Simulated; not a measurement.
# SiC (Moissanite 3C) (F-43m): notebook

Aim: see how the results for SiC (Moissanite 3C) move with the level of theory and the settings. Levels: PBE, PBEsol, BLYP+D4. Tasks: single point, relaxation of cell and atoms.

All numbers are computed with an electronic-structure code; they aren't measurements. Logs are shortened: lines on timing, memory, paths and dates and some standing lists are left out, and cuts for length are marked.

**Measured values to compare with.**

“Insight into the structural, elastic and electronic properties of a new orthorhombic 6O-SiC polytype”, 2020, pmc:7200658 quotes, for a bulk crystal of SiC: band gap 2.4 eV (indirect).

The results are compared with them further down.

## 1. The crystal as given

The structure is cubic, space group F-43m (No. 216). Conventional cell: a = 4.358 Å, b = 4.358 Å, c = 4.358 Å, α = 90.00°, β = 90.00°, γ = 90.00°. Around Si (site symmetry -43m) lie 4 C at 1.89 Å. C (site symmetry -43m) is surrounded by 4 Si at 1.89 Å.

## 2. Single point, PBE

Input file input.yaml:

```yaml
crystal:
  lattice:
    - [0.0, 2.179, 2.179]
    - [2.179, 0.0, 2.179]
    - [2.179, 2.179, 0.0]
  atoms:
    - { symbol: Si, position: [0.0, 0.0, 0.0] }
    - { symbol: C, position: [0.75, 0.75, 0.75] }
kpoints:
  mp_grid: { grid: [4, 4, 4] }
scf:
  occupations: { method: fermi_dirac, width: 0.03 }
hamiltonian:
  xc: pbe
  pseudopotentials: { kind: all_electron, lapw: { basis_error: 0.002 } }
output:
  forces: true
  stress: true
  eigenvalues: true
```

Potentials or basis: all-electron LAPW, scalar-relativistic.

Command:

```console
$ dft run input.yaml --threads 1 --pin off --max-ram 3072MiB --backend cpu --events-out ev --progress --plain --runs-dir out
```

What it wrote:

```text
Warning: RAYON_NUM_THREADS=1 ignored (pool sized by the plan → 1); use --threads N
LAPW: plane waves up to 9.140 Å⁻¹, error target 2.0e-3 eV per atom; small_component_spin mean_spin; C in spheres of 0.887 Å, 6 of its electrons in bands, Dirac shells []; Si in spheres of 1.000 Å, 12 of its electrons in bands, Dirac shells [] (how accurate: hamiltonian.pseudopotentials.lapw.basis_error, Limitations)
Engine: dft, x86_64-unknown-linux-gnu
Pseudopotentials: kind: all_electron
Pseudopotential: Si, LAPW, valence charge 12, lapw/all_electron/scalar/gaussian/Si, Koelling and Harmon's equation, gaussian nucleus
Pseudopotential: C, LAPW, valence charge 6, lapw/all_electron/scalar/gaussian/C, Koelling and Harmon's equation, gaussian nucleus
Functional definition: PBE
  parameter kappa = 0.804
  parameter beta = 0.06672455060314922
  exchange = pbe_x(kappa = kappa, mu = beta*pi^2/3)
  correlation = pbe_c(beta = beta)
Crystal: 2 atoms, lattice volume = 20.692 Å³
Basis set: ecut = 318.2685667761874 eV, 283 PW (Γ), exchange–correlation at level 2
Bands: 13, of which v1, the nominal top of the filled ones, is band 9 counted from 1 (8 counted from 0)
Symmetry: 24 space group operations
Space group: F-43m (ITA 216), of the structure as read, at distance tolerance 2.7e-5 Å
k-points: 8 of 64 (time reversal used)
Non-local potential: Si, projectors of the file, none
Non-local potential: C, projectors of the file, none
Initial density: superposition of atomic densities (chi_scale 0.1, normalization cell, long waves kept (reshape's long-wave potential 0.00 eV rms))
Initial wavefunctions: plane waves of lowest kinetic energy (no species holds an atomic orbital)
Functional: x = pbe(κ = 0.804, μ = 0.2195149727645171), c = pbe(β = 0.06672455060314922)
iter 1 solved again at ethr=2.77e-2 eV; its pass at ethr=1.00e-1 eV (dr2=4.98e0 eV) is discarded
SCF iter   1: F=—  HF=-8931.320102 eV  |F-HF|=—  |Δ(HF+E_count)|=         —  Δρ=1.42e-1  dr2=4.98e0  ethr=2.77e-2  ⟨swp⟩=2.0  Hψ=733  notcnv=0
preconditioner: auto → none  [insulator: Δε(μ)=3.485 eV  Ē_g=14.788 eV  σ=0.030 eV  W_gap=1.00  n_scr=8 (ndim 8)  ℏωp=23.1 eV  f_vac=0.000  D(μ)=0.00/eV (n_scr^D=0)  ε∞_Penn≈3.4]
iter 2 solved again at ethr=1.01e-3 eV; its pass at ethr=2.77e-2 eV (dr2=1.82e-1 eV) is discarded
SCF iter   2: F=—  HF=-8929.501940 eV  |F-HF|=—  |Δ(HF+E_count)|=    1.82e0  Δρ=3.74e-2  dr2=1.83e-1  ethr=1.01e-3  ⟨swp⟩=2.0  Hψ=558  notcnv=0
SCF iter   3: F=—  HF=-8929.409561 eV  |F-HF|=—  |Δ(HF+E_count)|=         —  Δρ=1.69e-2  dr2=3.74e-2  ethr=1.01e-3  ⟨swp⟩=3.0  Hψ=319  notcnv=0
the basis was enlarged: its passes take 125.3 KiB over the memory plan, 1 of 1 planned eigensolver slots
SCF iter   4: F=—  HF=-8929.407693 eV  |F-HF|=—  |Δ(HF+E_count)|=   1.87e-3  Δρ=1.28e-3  dr2=2.63e-4  ethr=2.08e-4  ⟨swp⟩=2.0  Hψ=281  notcnv=0
SCF iter   5: F=—  HF=-8929.407751 eV  |F-HF|=—  |Δ(HF+E_count)|=   5.80e-5  Δρ=2.06e-4  dr2=4.08e-6  ethr=1.46e-6  ⟨swp⟩=3.0  Hψ=274  notcnv=0
SCF iter   6: F=—  HF=-8929.407759 eV  |F-HF|=—  |Δ(HF+E_count)|=   7.78e-6  Δρ=4.96e-5  dr2=3.51e-7  ethr=2.27e-8  ⟨swp⟩=3.0  Hψ=281  notcnv=0
SCF iter   7: F=-8929.407759 eV  HF=-8929.407759 eV  |F-HF|=2.29e-10  |Δ(HF+E_count)|=   8.57e-8  Δρ=3.39e-6  dr2=1.16e-9  ethr=1.95e-9  ⟨swp⟩=3.0  Hψ=276  notcnv=0
SCF 1 converged in 7 iterations: F = -8929.407759 eV  dr2 = 1.16e-9
SCF converged after 7 iterations
Free energy (F): -8929.407759 eV
Harris-Foulkes:  -8929.407759 eV  (|F-HF|=2.29e-10)
Internal energy: -8929.407759 eV  (E = F + TS)
E sigma→0 (E₀):  -8929.407759 eV
Fermi energy:    11.472867 eV
--- Per-component energies (eV) ---
  E_band       = -1181.357410
  E_kinetic    = 8948.878030
  E_xc         = -717.632431
  E_electrostatic = -17160.653358  (all electrons and nuclei)
  E_smearing   = -0.000000  (= −TS)
  E_closure    = 0.000000  (closes the sum)
  E_atoms      = -8914.489707  (free atoms, spherical and without spin; not in F)
  Σ components = -8929.407759   (vs F -8929.407759, Δ=0.00e0)
  Basis errors (estimates in eV, not in F): energy 1.2e-3 per atom: plane waves 1.1e-3 (6.6e-4 summed), levels above the bands 1.8e-157, relativity 1.5e-8, radial functions 9.1e-5, core shells 1.4e-12; eigenvalues (radial functions only) 4.4e-5; not estimated: angular momenta, meshes, grids; target (lapw.basis_error) 2.0e-3; muffin-tin radii C 0.887 Å, Si 1.000 Å
--- Forces (eV/Å), atoms counted from 1 ---
  atom   1  Si    -0.00000000     0.00000000     0.00000000
  atom   2  C      0.00000000    -0.00000000     0.00000000
  max |Σ_I F_I| component: 4.63e-17 eV/Å
--- Stress (GPa, compression-positive) ---
        3.689281      -0.000000       0.000000
       -0.000000       3.689281       0.000000
        0.000000       0.000000       3.689281
  P = ⅓ Tr σ = 3.6893 GPa (36.893 kbar)
--- Band table (eV; the first three rows and the last of 8) ---
  k-point 0: bands = ["-252.6569", "-122.3947", "-78.4357", "-78.4357", "-78.4357", "-4.6142", "10.8171", "10.8171", "10.8171", "17.0301", "18.0697", "18.0697", "18.0697"]
  k-point 1: bands = ["-252.6569", "-122.3947", "-78.4365", "-78.4358", "-78.4358", "-3.4165", "6.5054", "10.2060", "10.2060", "16.7683", "18.6734", "18.6734", "20.1500"]
  k-point 2: bands = ["-252.6569", "-122.3946", "-78.4373", "-78.4360", "-78.4360", "-1.0363", "2.2465", "9.7572", "9.7572", "16.2145", "17.9912", "17.9912", "20.8441"]
  k-point 7: bands = ["-252.6569", "-122.3945", "-78.4368", "-78.4367", "-78.4364", "0.6569", "3.7601", "5.8050", "6.0984", "16.0004", "20.2118", "20.2506", "20.5494"]
```

It took 2.3 s on 1 thread of Intel Xeon Platinum 8488C (Sapphire Rapids), shared host; peak memory 0.25 GiB.

What came out:

```
Free energy            : -8929.4078 eV
Pressure               : 3.7 GPa
Band gap on the k mesh : 1.31 eV, indirect (least direct gap 4.52 eV)
```

Levels at points of the mesh, in eV from the valence-band top:
```tsv
k point	band 6	band 7	band 8	band 9	band 10	band 11	band 12	band 13
(0.00, 0.00, 0.00)	-15.43	0.00	0.00	0.00	6.21	7.25	7.25	7.25
(0.00, 0.00, -0.50)	-11.85	-8.57	-1.06	-1.06	5.40	7.17	7.17	10.03
(0.00, -0.50, -0.50)	-10.39	-7.83	-3.21	-3.21	1.31	4.28	13.99	13.99
```

Caveat: the k mesh is coarse (spacing up to 0.62 Å⁻¹), so the values aren't converged. A k mesh can miss the band edges.

## 3. Single point, PBE

Input file input.yaml:

```yaml
crystal:
  lattice:
    - [0.0, 2.179, 2.179]
    - [2.179, 0.0, 2.179]
    - [2.179, 2.179, 0.0]
  atoms:
    - { symbol: Si, position: [0.0, 0.0, 0.0] }
    - { symbol: C, position: [0.75, 0.75, 0.75] }
kpoints:
  mp_grid: { grid: [10, 10, 10] }
scf:
  occupations: { method: gaussian, width: 0.017 }
hamiltonian:
  xc: pbe
  pseudopotentials: { kind: all_electron, lapw: { basis_error: 0.001 } }
output:
  forces: true
  stress: true
  eigenvalues: true
```

Potentials or basis: all-electron LAPW, scalar-relativistic.

Command:

```console
$ dft run input.yaml --threads 1 --pin off --max-ram 3072MiB --backend cpu --events-out ev --progress --plain --runs-dir out
```

What it wrote:

```text
Warning: RAYON_NUM_THREADS=1 ignored (pool sized by the plan → 1); use --threads N
LAPW: plane waves up to 9.567 Å⁻¹, error target 1.0e-3 eV per atom; small_component_spin mean_spin; C in spheres of 0.886 Å, 6 of its electrons in bands, Dirac shells []; Si in spheres of 1.001 Å, 12 of its electrons in bands, Dirac shells [] (how accurate: hamiltonian.pseudopotentials.lapw.basis_error, Limitations)
[... 9 set-up lines as earlier in the session ...]
Crystal: 2 atoms, lattice volume = 20.692 Å³
Basis set: ecut = 348.74629603865964 eV, 331 PW (Γ), exchange–correlation at level 2
Bands: 13, of which v1, the nominal top of the filled ones, is band 9 counted from 1 (8 counted from 0)
[... 2 set-up lines as earlier in the session ...]
k-points: 47 of 1000 (time reversal used)
[... 5 set-up lines as earlier in the session ...]
iter 1 solved again at ethr=2.70e-2 eV; its pass at ethr=1.00e-1 eV (dr2=4.86e0 eV) is discarded
[... 10 lines left out ...]
SCF 1 converged in 7 iterations: F = -8929.534597 eV  dr2 = 1.27e-9
SCF converged after 7 iterations
Free energy (F): -8929.534597 eV
Harris-Foulkes:  -8929.534597 eV  (|F-HF|=7.29e-10)
Internal energy: -8929.534597 eV  (E = F + TS)
E sigma→0 (E₀):  -8929.534597 eV
Fermi energy:    11.438232 eV
--- Per-component energies (eV) ---
  E_band       = -1182.084684
  E_kinetic    = 8948.847380
  E_xc         = -717.540119
  E_electrostatic = -17160.841857  (all electrons and nuclei)
  E_smearing   = -0.000000  (= −TS)
  E_closure    = 0.000000  (closes the sum)
  E_atoms      = -8914.489707  (free atoms, spherical and without spin; not in F)
  Σ components = -8929.534597   (vs F -8929.534597, Δ=0.00e0)
  Basis errors (estimates in eV, not in F): energy 5.4e-4 per atom: plane waves 4.9e-4 (3.0e-4 summed), levels above the bands 0.0e0, relativity 2.1e-8, radial functions 5.6e-5, core shells 1.2e-13; eigenvalues (radial functions only) 4.1e-6; not estimated: angular momenta, meshes, grids; target (lapw.basis_error) 1.0e-3; muffin-tin radii C 0.886 Å, Si 1.001 Å
--- Forces (eV/Å), atoms counted from 1 ---
  atom   1  Si    -0.00000000     0.00000000     0.00000000
  atom   2  C      0.00000000    -0.00000000     0.00000000
  max |Σ_I F_I| component: 2.78e-17 eV/Å
--- Stress (GPa, compression-positive) ---
        3.281758       0.000000      -0.000000
        0.000000       3.281758       0.000000
       -0.000000       0.000000       3.281758
  P = ⅓ Tr σ = 3.2818 GPa (32.818 kbar)
--- Band table (eV; the first three rows and the last of 47) ---
  k-point 0: bands = ["-252.7966", "-122.3948", "-78.4359", "-78.4359", "-78.4359", "-4.6459", "10.7590", "10.7590", "10.7590", "16.9819", "18.0619", "18.0619", "18.0619"]
  k-point 1: bands = ["-252.7966", "-122.3948", "-78.4360", "-78.4359", "-78.4359", "-4.4505", "9.7498", "10.6251", "10.6251", "17.2450", "18.3050", "18.3050", "18.3345"]
  k-point 2: bands = ["-252.7966", "-122.3947", "-78.4365", "-78.4360", "-78.4360", "-3.8731", "7.6298", "10.3178", "10.3178", "16.9570", "18.6642", "18.6642", "19.5336"]
  k-point 46: bands = ["-252.7966", "-122.3946", "-78.4372", "-78.4369", "-78.4366", "0.5791", "3.6212", "5.9636", "6.1852", "15.4436", "18.8122", "20.7854", "21.9569"]
```

It took 4.8 s on 1 thread of Intel Xeon Platinum 8488C (Sapphire Rapids), shared host; peak memory 0.29 GiB.

Results:

* Free energy: -8929.5346 eV
* Pressure: 3.3 GPa
* Band gap on the k mesh: 1.36 eV, indirect (least direct gap 4.55 eV)

Levels at points of the mesh, in eV from the valence-band top:
| k point | band 6 | band 7 | band 8 | band 9 | band 10 | band 11 | band 12 | band 13 |
| --- | --- | --- | --- | --- | --- | --- | --- | --- |
| (0.00, 0.00, 0.00) | -15.40 | 0.00 | 0.00 | 0.00 | 6.22 | 7.30 | 7.30 | 7.30 |
| (0.00, 0.00, -0.50) | -11.84 | -8.54 | -1.05 | -1.05 | 5.43 | 7.22 | 7.22 | 10.05 |
| (0.00, -0.50, -0.50) | -10.39 | -7.80 | -3.19 | -3.19 | 1.36 | 4.32 | 14.02 | 14.02 |

## 4. Single point, PBE

input.yaml: that of step 3 with these lines changed.

```diff
@@ -11,3 +11,3 @@
 scf:
-  occupations: { method: gaussian, width: 0.017 }
+  occupations: { method: gaussian, width: 0.013 }
 hamiltonian:
```

Command:

```console
$ dft run input.yaml --threads 1 --pin off --max-ram 3072MiB --backend cpu --events-out ev --progress --plain --runs-dir out
```

Run time: 5.2 s. Hardware: 1 thread of Intel Xeon Platinum 8488C (Sapphire Rapids), shared host; peak memory 0.29 GiB.

The run converged. Its results:

| Item | Value |
| --- | --- |
| Free energy | -8929.5346 eV |
| Pressure | 3.3 GPa |
| Band gap on the k mesh | 1.36 eV, indirect (least direct gap 4.55 eV) |

Levels at points of the mesh, in eV from the valence-band top:
| k point | band 6 | band 7 | band 8 | band 9 | band 10 | band 11 | band 12 | band 13 |
| --- | --- | --- | --- | --- | --- | --- | --- | --- |
| (0.00, 0.00, 0.00) | -15.40 | 0.00 | 0.00 | 0.00 | 6.22 | 7.30 | 7.30 | 7.30 |
| (0.00, 0.00, -0.50) | -11.84 | -8.54 | -1.05 | -1.05 | 5.43 | 7.22 | 7.22 | 10.05 |
| (0.00, -0.50, -0.50) | -10.39 | -7.80 | -3.19 | -3.19 | 1.36 | 4.32 | 14.02 | 14.02 |

## 5. Relaxation of cell and atoms, PBEsol

input.yaml: that of step 4 with these lines changed.

```diff
@@ -11,5 +11,5 @@
 scf:
-  occupations: { method: gaussian, width: 0.013 }
+  occupations: { method: fermi_dirac, width: 0.05 }
 hamiltonian:
-  xc: pbe
+  xc: pbesol
   pseudopotentials: { kind: all_electron, lapw: { basis_error: 0.001 } }
@@ -18,2 +18,5 @@
   stress: true
-  eigenvalues: true
+relax:
+  f_tol: 0.02
+  max_steps: 60
+  cell: {}
```

Command:

```console
$ dft run input.yaml --threads 1 --pin off --max-ram 3072MiB --backend cpu --events-out ev --progress --plain --runs-dir out
```

Wall time 9.7 s (1 thread of Intel Xeon Platinum 8488C (Sapphire Rapids), shared host); peak memory 0.31 GiB.

Results (log left out):

| Quantity | Value |
| --- | --- |
| Free energy | -8911.1043 eV |
| Relaxed volume | 10.34 Å³/atom |
| Relaxed cell | a = 3.081 Å, b = 3.081 Å, c = 3.081 Å, α = 60.00°, β = 60.00°, γ = 60.00° |
| Space group after relaxing (to 0.05 Å) | F-43m (No. 216) |
| Energy gained by relaxing | 0.0 meV/atom |
| Ionic steps | 4 |
| Pressure after relaxing | 0.0 GPa |
| Band gap on the k mesh | 1.24 eV |

Final structure:
```
CELL_PARAMETERS angstrom
0.00000 2.17825 2.17825
2.17825 0.00000 2.17825
2.17825 2.17825 0.00000
ATOMIC_POSITIONS crystal
Si 0.00000 0.00000 0.00000
C 0.75000 0.75000 0.75000
```

## 6. Relaxation of cell and atoms, BLYP+D4

input.yaml: that of step 5 with these lines changed.

```diff
@@ -13,3 +13,4 @@
 hamiltonian:
-  xc: pbesol
+  xc: blyp
+  dispersion: d4
   pseudopotentials: { kind: all_electron, lapw: { basis_error: 0.001 } }
@@ -19,3 +20,3 @@
 relax:
-  f_tol: 0.02
+  f_tol: 0.01
   max_steps: 60
```

Potentials or basis: all-electron LAPW, scalar-relativistic.

Command:

```console
$ dft run input.yaml --threads 1 --pin off --max-ram 3072MiB --backend cpu --events-out ev --progress --plain --runs-dir out
```

Run time: 12 s. Hardware: 1 thread of Intel Xeon Platinum 8488C (Sapphire Rapids), shared host; peak memory 0.31 GiB.

It converged, with:

| Item | Value |
| --- | --- |
| Free energy | -8935.1935 eV |
| Relaxed volume | 10.31 Å³/atom |
| Relaxed cell | a = 3.078 Å, b = 3.078 Å, c = 3.078 Å, α = 60.00°, β = 60.00°, γ = 60.00° |
| Space group after relaxing (to 0.05 Å) | F-43m (No. 216) |
| Energy gained by relaxing | 0.1 meV/atom |
| Ionic steps | 4 |
| Pressure after relaxing | 0.0 GPa |
| Band gap on the k mesh | 1.70 eV |

Step by step:
```csv
step,energy change (eV),largest force (eV/Å),volume (Å³)
1,0.0000,0.0000,20.69
2,-0.0002,0.0000,20.65
3,-0.0002,0.0000,20.61
4,-0.0002,0.0000,20.61
```

Final structure:
```cif
data_structure
_symmetry_space_group_name_H-M 'P 1'
_symmetry_Int_Tables_number 1
_cell_length_a 3.0775
_cell_length_b 3.0775
_cell_length_c 3.0775
_cell_angle_alpha 60.000
_cell_angle_beta 60.000
_cell_angle_gamma 60.000
_cell_volume 20.61
loop_
_atom_site_label
_atom_site_type_symbol
_atom_site_fract_x
_atom_site_fract_y
_atom_site_fract_z
_atom_site_occupancy
Si1 Si 0.00000 0.00000 0.00000 1
C1 C 0.75000 0.75000 0.75000 1
```

A k mesh can miss the band edges.

## 7. Overview

```csv
task,level,cell,k mesh,cutoff (eV),smearing,basis error allowed,mesh quality,gap on the mesh (eV),pressure (GPa),relaxed volume (Å³/atom)
single point,PBE,as given,4 × 4 × 4,318,fermi-dirac 0.03 eV,0.002 eV/atom,coarse,1.31,3.7,-
single point,PBE,as given,10 × 10 × 10,349,gaussian 0.017 eV,0.001 eV/atom,not flagged,1.36,3.3,-
single point,PBE,as given,10 × 10 × 10,349,gaussian 0.013 eV,0.001 eV/atom,not flagged,1.36,3.3,-
relaxation of cell and atoms,PBEsol,relaxed,10 × 10 × 10,-,fermi-dirac 0.05 eV,0.001 eV/atom,not flagged,1.24,0.0,10.34
relaxation of cell and atoms,BLYP+D4,relaxed,10 × 10 × 10,-,fermi-dirac 0.05 eV,0.001 eV/atom,not flagged,1.70,0.0,10.31
```

Alike in all rows: potentials or basis all-electron LAPW, scalar-relativistic; no spin polarisation.

Caveats: some runs use coarse meshes.

Compare energies only between runs with the same functional and basis.

## 8. Comparison with measurements

Step 3. Measured gap of SiC: 2.4 eV (indirect; quoted in “Insight into the structural, elastic and electronic properties of a new orthorhombic 6O-SiC polytype”, 2020, pmc:7200658). This calculation gives 1.36 eV (-1.04 eV). The value is that of PBE on a finite k mesh, which can miss the band edges, without temperature or zero-point motion. Semilocal functionals fall short of measured gaps as a rule.

Step 4. Measured gap of SiC: 2.4 eV (indirect; quoted in “Insight into the structural, elastic and electronic properties of a new orthorhombic 6O-SiC polytype”, 2020, pmc:7200658). This calculation gives 1.36 eV (-1.04 eV). The value is that of PBE on a finite k mesh, which can miss the band edges, without temperature or zero-point motion. Semilocal functionals fall short of measured gaps as a rule.
